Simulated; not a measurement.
A 4-atom cell of BP (P6_3mc) from a materials database, relaxed with r2SCAN. Space group P6_3mc (No. 186), hexagonal; a = 3.191 Å, c = 5.295 Å in the conventional setting, 11.67 Å³ an atom. Around B lie 4 P at 1.96–1.98 Å; around P lie 4 B at 1.96–1.98 Å.

The axes x, y and z are those of this cell:
```yaml
crystal:
  lattice:
    - [3.19082, 0.00000, 0.00000]
    - [-1.59541, 2.76333, 0.00000]
    - [0.00000, 0.00000, 5.29537]
  atoms:
    - { symbol: B, position: [0.66667, 0.33333, 0.50043] }
    - { symbol: B, position: [0.33333, 0.66667, 0.00043] }
    - { symbol: P, position: [0.66667, 0.33333, 0.87457] }
    - { symbol: P, position: [0.33333, 0.66667, 0.37457] }
```

Unstrained: PBE gives an indirect gap of 1.038 eV, from Γ to K; the least direct gap is 2.745 eV at Γ. r2SCAN gives an indirect gap of 1.192 eV, from Γ to K; the least direct gap is 2.902 eV at Γ. HSE06 gives an indirect gap of 1.701 eV, from Γ to K; the least direct gap is 3.625 eV at Γ. Meshes: PBE 12×12×6, r2SCAN 12×12×6, HSE06 6×6×4. Strains are changes of length per length. After each strain the atoms were relaxed again with r2SCAN within the symmetry that the strain leaves, so tilts or polar shifts that break it weren't tested; points keep the names that they have in the unstrained zone. No spin polarisation and no zero-point or thermal motion.

**Question.** Apply epitaxial +4.41 % in the xy plane, free normal strain -0.28 %. How far does the gap move, against the unstrained cell?

**Answer.** PBE: the gap goes from 1.038 to 1.028 eV (-0.010 eV); the edges move from Γ → K to Γ → M; with r2SCAN the top three valence levels at Γ, grouped 2+1 from the top over 468 meV, become 2+1 over 241 meV. r2SCAN: the gap goes from 1.192 to 1.185 eV (-0.007 eV); the edges move from Γ → K to Γ → M. HSE06: the gap goes from 1.701 to 1.728 eV (+0.027 eV); the edges move from Γ → K to Γ → M. The r2SCAN energy rises by 61.7 meV an atom.

**Question.** Apply isotropic +2.05 % on every length. How far does the gap move, against the unstrained cell?

**Answer.** PBE: the gap goes from 1.038 to 1.290 eV (+0.252 eV); the edges move from Γ → K to Γ → M; with r2SCAN the top three valence levels at Γ, grouped 2+1 from the top over 468 meV, become 2+1 over 398 meV. r2SCAN: the gap goes from 1.192 to 1.467 eV (+0.275 eV); the edges move from Γ → K to Γ → M. HSE06: the gap goes from 1.701 to 1.992 eV (+0.291 eV). The r2SCAN energy rises by 22.1 meV an atom.

The meshes of the hybrids are coarse, so their gaps aren't converged to the digits shown.

The splittings at Γ are without spin-orbit coupling, which regroups them where it is of like size or larger.

Wall times with 4 atoms in the input: PBE single point (3 runs), 2.9 to 4 s each; r2SCAN single point (3 runs), 6.4 to 8.1 s each; HSE06 single point (3 runs), 38 to 83 s each. They ran on 4 threads of Arm Neoverse N1 or Intel Xeon at 2.5 GHz (Skylake/Cascade Lake). Launch command of the longest: `dft run input.yaml --threads 4 --pin off --max-ram 4608MiB --backend cpu --events-out ev --progress --plain --runs-dir out`. The times give a sense of scale, and aren't a controlled comparison. The hosts were shared, so the times are rough. The program was a development build.
